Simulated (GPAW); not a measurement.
# TiZn3 (Pm-3m) in GPAW: convergence with bands over the usual count

Aim: find how far bands over the usual count must go before the results for TiZn3 settle, at RPBE. This setting moves, with any that are tied to it; all else stays.

Everything below comes from runs of GPAW 26.7.0. Logs are shortened: lines on timing, memory, paths and dates and some standing lists are left out, and cuts for length are marked. The log counts tension as positive stress, the text compression.

**1. The structure**

The structure is cubic, space group Pm-3m (No. 221). The conventional cell has a = 3.881 Å, b = 3.881 Å, c = 3.881 Å, α = 90.00°, β = 90.00°, γ = 90.00°. Zn (site symmetry 4/mmm) is surrounded by 8 Zn at 2.74 Å and 4 Ti at 2.74 Å. Ti (site symmetry m-3m) is surrounded by 12 Zn at 2.74 Å.

The cell comes from a database or a generator and needn't be the stable form of this composition.

**2. With bands over the usual count 0.72**

Input file run.py:

```python
from ase.dft.bandgap import bandgap
from ase.io import read, write
from ase.units import GPa
from gpaw import GPAW, PW

atoms = read('TiZn3.xyz')

calc = GPAW(mode=PW(600),
            xc='RPBE',
            kpts={'size': (5, 5, 5), 'gamma': True},
            occupations={'name': 'fermi-dirac', 'width': 0.05},
            nbands=29,
            convergence={'density': 1e-05, 'energy': 1e-05},
            maxiter=100,
            txt='gpaw.txt')
atoms.calc = calc
energy = atoms.get_potential_energy()
forces = atoms.get_forces()
stress = atoms.get_stress()
calc.write('gs.gpw')
write('result.traj', atoms)
print(f'Energy: {energy:.6f} eV')
print('Forces (eV/A):')
print(forces.round(4))
print('Stress (GPa):', (stress / GPa).round(3))
print('Fermi level:', round(calc.get_fermi_level(), 4), 'eV')
print(f'Gap: {bandgap(calc)[0]:.4f} eV, direct: {bandgap(calc, direct=True)[0]:.4f} eV')
```

Input file TiZn3.xyz:

```xyz
4
Lattice="3.8808332200 0.0000000000 0.0000000000 0.0000000000 3.8808332200 0.0000000000 0.0000000000 0.0000000000 3.8808332200" Properties=species:S:1:pos:R:3 pbc="T T T"
Zn     1.9404166100      0.0000000000      1.9404166100
Zn     1.9404166100      1.9404166100      0.0000000000
Zn     0.0000000000      1.9404166100      1.9404166100
Ti     0.0000000000      0.0000000000      0.0000000000
```

Potentials or basis: the program's PAW data sets (release 1.2.1) made for this functional, pw.

Started as:

```bash
> OMP_NUM_THREADS=1 python run.py
```

It took 17 s on 1 thread of Arm Neoverse V1, shared host; peak memory 0.17 GiB.

Results:

| Item | Value |
| --- | --- |
| Free energy | -9.3278 eV |
| Pressure | 7.0 GPa |
| Band gap on the k mesh | none (metal or under the smearing width) |

**3. With bands over the usual count 0.8**

Changes to run.py since step 2:

```diff
@@ -11,3 +11,3 @@
             occupations={'name': 'fermi-dirac', 'width': 0.05},
-            nbands=29,
+            nbands=32,
             convergence={'density': 1e-05, 'energy': 1e-05},
```

TiZn3.xyz is that of step 2.

Potentials or basis: the program's PAW data sets (release 1.2.1) made for this functional, pw.

Started as:

```bash
> OMP_NUM_THREADS=1 python run.py
```

It took 19 s on 1 thread of Arm Neoverse V1, shared host; peak memory 0.17 GiB.

It converged, with:

| Property | Result |
| --- | --- |
| Free energy | -9.3278 eV |
| Pressure | 7.0 GPa |
| Band gap on the k mesh | none (metal or under the smearing width) |

**4. With bands over the usual count 0.9**

Changes to run.py since step 3:

```diff
@@ -11,3 +11,3 @@
             occupations={'name': 'fermi-dirac', 'width': 0.05},
-            nbands=32,
+            nbands=36,
             convergence={'density': 1e-05, 'energy': 1e-05},
```

TiZn3.xyz is that of step 3.

Started as:

```bash
> OMP_NUM_THREADS=1 python run.py
```

Wall time 20 s (1 thread of Arm Neoverse V1, shared host); peak memory 0.17 GiB.

Results (log left out):

```yaml
Free_energy: -9.3278 eV
Pressure: 7.0 GPa
Band_gap_on_the_k_mesh: none (metal or under the smearing width)
```

**5. With bands over the usual count 1**

Changes to run.py since step 4:

```diff
@@ -11,3 +11,3 @@
             occupations={'name': 'fermi-dirac', 'width': 0.05},
-            nbands=36,
+            nbands=40,
             convergence={'density': 1e-05, 'energy': 1e-05},
```

TiZn3.xyz is that of step 4.

Started as:

```bash
> OMP_NUM_THREADS=1 python run.py
```

It took 22 s on 1 thread of Arm Neoverse V1, shared host; peak memory 0.18 GiB.

It converged, with:

```yaml
Free_energy: -9.3278 eV
Pressure: 7.0 GPa
Band_gap_on_the_k_mesh: none (metal or under the smearing width)
```

**6. With bands over the usual count 1.3**

Changes to run.py since step 5:

```diff
@@ -11,3 +11,3 @@
             occupations={'name': 'fermi-dirac', 'width': 0.05},
-            nbands=40,
+            nbands=52,
             convergence={'density': 1e-05, 'energy': 1e-05},
```

TiZn3.xyz is that of step 5.

Potentials or basis: the program's PAW data sets (release 1.2.1) made for this functional, pw.

Started as:

```bash
> OMP_NUM_THREADS=1 python run.py
```

It took 29 s on 1 thread of Arm Neoverse V1, shared host; peak memory 0.18 GiB.

The run converged. Its results:

```
Free energy            : -9.3278 eV
Pressure               : 7.0 GPa
Band gap on the k mesh : none (metal or under the smearing width)
```

**7. With bands over the usual count 1.7**

Changes to run.py since step 6:

```diff
@@ -11,3 +11,3 @@
             occupations={'name': 'fermi-dirac', 'width': 0.05},
-            nbands=52,
+            nbands=68,
             convergence={'density': 1e-05, 'energy': 1e-05},
```

TiZn3.xyz is that of step 6.

Started as:

```bash
> OMP_NUM_THREADS=1 python run.py
```

Wall time 36 s (1 thread of Arm Neoverse V1, shared host); peak memory 0.18 GiB.

It converged, with:

```yaml
Free_energy: -9.3278 eV
Pressure: 7.0 GPa
Band_gap_on_the_k_mesh: none (metal or under the smearing width)
```

**8. With bands over the usual count 2.5**

Changes to run.py since step 7:

```diff
@@ -11,3 +11,3 @@
             occupations={'name': 'fermi-dirac', 'width': 0.05},
-            nbands=68,
+            nbands=99,
             convergence={'density': 1e-05, 'energy': 1e-05},
```

TiZn3.xyz is that of step 7.

Potentials or basis: the program's PAW data sets (release 1.2.1) made for this functional, pw.

Started as:

```bash
> OMP_NUM_THREADS=1 python run.py
```

gpaw.txt:

```text
__  _  _
 | _ |_)|_||  |
 |__||  | ||/\| - 26.7.0

Input parameters:
  mode=PW(ecut=600.0),
  convergence={'density': 1e-05, 'energy': 1e-05},
  kpts=MonkhorstPack(size=(5, 5, 5), gamma=True),
  maxiter=100,
  nbands=99,
  occupations=Occupations(name='fermi-dirac', width=0.05),
  xc=XC(name='RPBE')

Diagonalizing LCAO Hamiltonian
Converting LCAO to pw mode
   .---------.
  /|         |
 * |         |
 |Zn         |
 | |  Zn     |
 | .---------.
 |/    Zn   /
 Ti--------*

Atoms  # Å, Bohr magnetons
|   | symbol |        x |        y |        z |    initial magnetic moments |
|---|--------|----------|----------|----------|-----------------------------|
| 0 |     Zn | 1.940417 | 0.000000 | 1.940417 | ( 0.0000,  0.0000,  0.0000) |
| 1 |     Zn | 1.940417 | 1.940417 | 0.000000 | ( 0.0000,  0.0000,  0.0000) |
| 2 |     Zn | 0.000000 | 1.940417 | 1.940417 | ( 0.0000,  0.0000,  0.0000) |
| 3 |     Ti | 0.000000 | 0.000000 | 0.000000 | ( 0.0000,  0.0000,  0.0000) |

Unit cell  # Å
| periodic |        x |        y |        z |  lengths |    angles |
|----------|----------|----------|----------|----------|-----------|
|      yes | 3.880833 | 0.000000 | 0.000000 | 3.880833 | 90.000000 |
|      yes | 0.000000 | 3.880833 | 0.000000 | 3.880833 | 90.000000 |
|      yes | 0.000000 | 0.000000 | 3.880833 | 3.880833 | 90.000000 |

Number of symmetries: 48
Symmetry operations  # r_c * U_cc + t_c -> r_c
|    | kind |            matrix            |
|----|------|------------------------------|
|  0 |  E   |  1, 0, 0,  0, 1, 0,  0, 0, 1 |
|  1 |  σ   |  1, 0, 0,  0, 1, 0,  0, 0,-1 |
|  2 |  σ   |  1, 0, 0,  0, 0, 1,  0, 1, 0 |
|  3 |  C4  |  1, 0, 0,  0, 0, 1,  0,-1, 0 |
|  4 |  C4  |  1, 0, 0,  0, 0,-1,  0, 1, 0 |
|  5 |  σ   |  1, 0, 0,  0, 0,-1,  0,-1, 0 |
|  6 |  σ   |  1, 0, 0,  0,-1, 0,  0, 0, 1 |
|  7 |  C2  |  1, 0, 0,  0,-1, 0,  0, 0,-1 |
|  8 |  σ   |  0, 1, 0,  1, 0, 0,  0, 0, 1 |
|  9 |  C2  |  0, 1, 0,  1, 0, 0,  0, 0,-1 |
| 10 |  C3  |  0, 1, 0,  0, 0, 1,  1, 0, 0 |
| 11 |  S6  |  0, 1, 0,  0, 0, 1, -1, 0, 0 |
| 12 |  S6  |  0, 1, 0,  0, 0,-1,  1, 0, 0 |
| 13 |  C3  |  0, 1, 0,  0, 0,-1, -1, 0, 0 |
| 14 |  C4  |  0, 1, 0, -1, 0, 0,  0, 0, 1 |
| 15 |  S4  |  0, 1, 0, -1, 0, 0,  0, 0,-1 |
| 16 |  C3  |  0, 0, 1,  1, 0, 0,  0, 1, 0 |
| 17 |  S6  |  0, 0, 1,  1, 0, 0,  0,-1, 0 |
[... 141 lines left out ...]
  Backstep threshold: 4.0
  History deletion threshold: 6.0
  Fourier metric: weight=20.0, sigma=0.015

occupation numbers:
  Fermi-Dirac:
    width: 0.0500  # eV

poisson solver:
  ecut: 4800.0  # eV

xc functional:
  name: RPBE with 2 nearest neighbor stencil

convergence criteria:
[... 6 lines left out ...]
|iter     | |      energy | eigst |  dens |
|---------|-|-------------|-------|-------|
|iter:   1| |   -9.393875 | +1.51 |       |
|iter:   2| |   -9.918799 | -0.24 | -1.38 |
|iter:   3| |   -9.750148 | -1.65 | -1.38 |
|iter:   4| |   -9.447404 | -3.00 | -1.54 |
|iter:   5| |   -9.305914 | -2.85 | -1.80 |
|iter:   6| |   -9.309703 | -3.50 | -2.34 |
|iter:   7| |   -9.310675 | -4.28 | -3.03 |
|iter:   8| |   -9.310717 | -5.75 | -3.65 |
|iter:   9| |   -9.310741c| -5.57 | -4.05 |
|iter:  10| |   -9.310741c| -7.70c| -4.40 |
|iter:  11| |   -9.310741c| -8.39c| -5.43c|

Converged in 11 steps
Energy contributions relative to reference atoms: (reference = -169830.118684)

Energy contributions:
  Kinetic:           0.625874
  Coulomb:           5.266770
  Zero:             -0.135565
  External:          0.000000
  Xc:              -15.050785
  Entropy:          -0.034069
  Spinorbit:         0.000000
  ----------------------------
  Free energy:      -9.327776
  Extrapolated:     -9.310741

dipole moment: (-19.786445, -19.786445, -19.786445)  # |e|*Ang

Fermi level: 7.566
Eigenvalues  # (at kpt = [0.000, 0.000, 0.000])
| band index |      eig [eV] | occ [0-2] |
|------------|---------------|-----------|
|          0 |       -49.257 |     2.000 |
|        ... |               |           |
|         14 |         1.012 |     2.000 |
|         15 |         1.012 |     2.000 |
|         16 |         1.210 |     2.000 |
|         17 |         1.289 |     2.000 |
|         18 |         1.289 |     2.000 |
|         19 |         1.289 |     2.000 |
[... 8 lines left out ...]
|         28 |        13.264 |     0.000 |
|         29 |        13.264 |     0.000 |
|        ... |               |           |
|         98 |        61.000 |     0.000 |

No gap
No difference between direct/indirect transitions

Forces  # eV/Ang
|        x |        y |        z |
|----------|----------|----------|
| -0.00000 |  0.00000 | -0.00000 |  # Zn   0
| -0.00000 |  0.00000 |  0.00000 |  # Zn   1
|  0.00000 | -0.00000 | -0.00000 |  # Zn   2
| -0.00000 |  0.00000 | -0.00000 |  # Ti   3

Stress tensor  # eV/Ang^3
|         x |         y |         z |
|-----------|-----------|-----------|
| -0.043407 | -0.000000 |  0.000000 |
| -0.000000 | -0.043407 |  0.000000 |
|  0.000000 |  0.000000 | -0.043407 |

# Writing to gs.gpw (mode='')
```

Run time: 50 s. Hardware: 1 thread of Arm Neoverse V1, shared host; peak memory 0.19 GiB.

What came out:

```yaml
Free_energy: -9.3278 eV
Pressure: 7.0 GPa
Band_gap_on_the_k_mesh: none (metal or under the smearing width)
```

**9. The series at a glance**

| bands over the usual count | energy less the tightest run, at zero smearing (meV/atom) | SCF cycles | CPU time (s) | peak memory (GiB) |
| --- | --- | --- | --- | --- |
| 0.72 | 0.00 | 11 | 17 | 0.17 |
| 0.8 | 0.00 | 11 | 19 | 0.17 |
| 0.9 | 0.00 | 11 | 20 | 0.17 |
| 1 | 0.00 | 11 | 22 | 0.18 |
| 1.3 | 0.00 | 12 | 29 | 0.18 |
| 1.7 | 0.00 | 11 | 36 | 0.18 |
| 2.5 | 0.00 | 11 | 50 | 0.19 |

Against the tightest run, the energy stays within 1 meV/atom from 0.72 on. The tightest run that finished is the yardstick and may itself not be fully converged.
